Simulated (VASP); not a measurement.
Write an ASE script for VASP 6.6.1 that does the following.

* Task: single point
* Functional: PBEsol
* Potentials or basis: VASP PAW PBE potentials, release 64 (Tl_d, O)
* Cutoff: 520 eV
* k mesh: 9 × 9 × 2
* Occupations: gaussian, width 0.02 eV
* Spin: no spin polarisation
* Further INCAR settings: ALGO = Fast; EDIFF = 1.00e-07; NBANDS = 41

Crystal: Tl2O.

```xyz
6
Lattice="3.0661 -1.7732 0.0000 3.0661 1.7732 0.0000 -2.0511 0.0000 13.1407" Properties=species:S:1:pos:R:3 pbc="T T T"
Tl   -0.0350    0.0000   11.3763
Tl    0.0253    0.0000    4.7839
Tl    4.1161    0.0000    1.7644
Tl    4.0558    0.0000    8.3568
O     2.0075    0.0000    9.8645
O     2.0737    0.0000    3.2762
```

The cell comes from a database or a generator and needn't be the stable form of this composition.

These files were run (other wordings do the same):

run.py

```python
from ase import Atoms
from ase.calculators.vasp import Vasp
from ase.dft.bandgap import bandgap

atoms = Atoms(
    ['Tl', 'Tl', 'Tl', 'Tl', 'O', 'O'],
    cell=[[3.0660860718, -1.7732463181, 0.0], [3.0660860718, 1.7732463181, 0.0], [-2.0510648873, 0.0, 13.1407245881]],
    scaled_positions=[[0.28385081, 0.28385081, 0.86572677], [0.12589373, 0.12589373, 0.36405256], [0.71614919, 0.71614919, 0.13427323], [0.87410627, 0.87410627, 0.63594744], [0.5784501, 0.5784501, 0.75068327], [0.4215499, 0.4215499, 0.24931673]],
    pbc=True,
)
calc = Vasp(
    directory='calc',
    xc='pbesol',
    pp='PBE',
    setups='recommended',
    prec='Accurate',
    encut=520,
    ediff=1e-07,
    ismear=0,
    sigma=0.02,
    lreal=False,
    lasph=True,
    nelm=60,
    algo='Fast',
    isif=2,
    lwave=False,
    lcharg=True,
    lelf=True,
    lvhar=True,
    kpts=[9, 9, 2],
    gamma=True,
    nbands=41,
)
atoms.calc = calc

print('energy (eV):', atoms.get_potential_energy())
print('free energy (eV):', atoms.get_potential_energy(force_consistent=True))
print('forces (eV/A):')
print(atoms.get_forces())
print('stress (eV/A^3, Voigt):', atoms.get_stress())
print('Fermi level (eV):', calc.get_fermi_level())
gap, top, bottom = bandgap(calc)
print('band gap (eV):', gap, 'from (spin, k, band)', top, 'to', bottom)
```

Potentials or basis: VASP PAW PBE potentials, release 64 (Tl_d, O).

Command:

```console
$ python run.py
```

Results of the run:

- Pressure: -1.4 GPa
- Largest force: 0.064 eV/Å
- Band gap on the k mesh: 0.55 eV, indirect (least direct gap 0.60 eV)

Caveat: the PAW data sets were made with another functional, which shifts forces and pressure a little; spin-orbit coupling is left out, which as a rule narrows the gap of such compounds by several tenths of an eV; an odd mesh through Γ misses points on the zone boundary, where band edges often lie.

Run time: 9.4 min on 1 thread of AMD EPYC 7R43 64-Core Processor (Zen 3), on a shared host, peak memory 0.36 GiB.
